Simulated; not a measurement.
**LuN in the rocksalt structure, explained**

**What was measured.** A cell as deposited of cubic LuN (space group Fm-3m), temperature not stated, from the Crystallography Open Database (1963), has a = 4.766 Å and 13.53 Å³/atom.

Method: HSE06, scalar-relativistic; no spin polarisation; PAW, 420 eV, Γ-centred 8×8×8 mesh, 0.05 eV Gaussian smearing. The datasets are the program's generated set soft_2.

The start was a prototype's sites filled with these elements; the Crystallography Open Database holds the compound in this structure.

The relaxed structure (symmetry read at 0.01 Å). Symmetry: Fm-3m, No. 225, cubic system. Conventional cell: a = 4.757 Å, b = 4.757 Å, c = 4.757 Å, α = 90.00°, β = 90.00°, γ = 90.00°. Lu (site symmetry m-3m) is surrounded by 6 N at 2.38 Å. N (site symmetry m-3m) is surrounded by 6 Lu at 2.38 Å. (Neighbours are counted to 15 % beyond the shortest distance.)

Task: Should it be a metal or an insulator?

Result: Formal charges Lu³⁺, N³⁻ balance and leave closed shells on every ion, so a band insulator is expected, and the gap is 0.89 eV.

Task: What kind of gap is it?

Result: It is indirect: 0.89 eV, against 1.63 eV for the smallest direct gap. Within 0.6 eV of the edges the projected states are 87 % N 2p at the top of the valence band and 95 % Lu 5d at the bottom of the conduction band. Crossing the gap moves an electron from the anion's filled p shell to the metal's empty orbitals, as in polar semiconductors.

Task: How stiff is it, in energy terms?

Result: B0·V0 = 184.7 GPa × 13.46 Å³ = 15.51 eV/atom sets the scale: near the minimum ΔE ≈ ½ B0 V0 x², with x = V/V0 − 1, and a pressure of 1.8 GPa squeezes the volume by about 1 %. At the ends of the curve: x = −4.0 % predicts 12.4 meV/atom and the run gives 13.3; x = +4.0 % predicts 12.5 meV/atom and the run gives 11.6. The curve is steeper than the parabola on the compressed side and flatter on the expanded side: the bulk modulus rises with pressure.

All results together:

| Property | Result |
| --- | --- |
| Volume | 13.46 Å³/atom |
| Band gap | 0.89 eV |
| Smallest direct gap | 1.63 eV |
| f electrons (orthogonalised atomic orbitals) | Lu 13.99 |
| Bulk modulus (Birch–Murnaghan) | 185 GPa |
| Pressure derivative B0′ | 4.4 |

**Against experiment.** HSE06 gives 4.757 Å and 13.46 Å³/atom, −0.5 % in volume (−0.2 % in length) from the database's cell. Agreement this close is partly luck: the calculation is for a static lattice, the crystal has zero-point motion and thermal expansion.

Spin–orbit coupling, which matters for such heavy elements, is left out. Pressures of hybrids are less tightly converged.

Time and hardware: 5 of the runs behind this (HSE06 single point; inputs of 2 atoms) took 24 s to 2.3 min of wall time each (median 24 s), on 4 threads of Arm Neoverse V1. Launch command: `dft run input.yaml --threads 4 --pin off --max-ram 8192MiB --backend cpu --events-out ev --progress --plain --runs-dir out`. The hosts were shared, and the program was a development build.
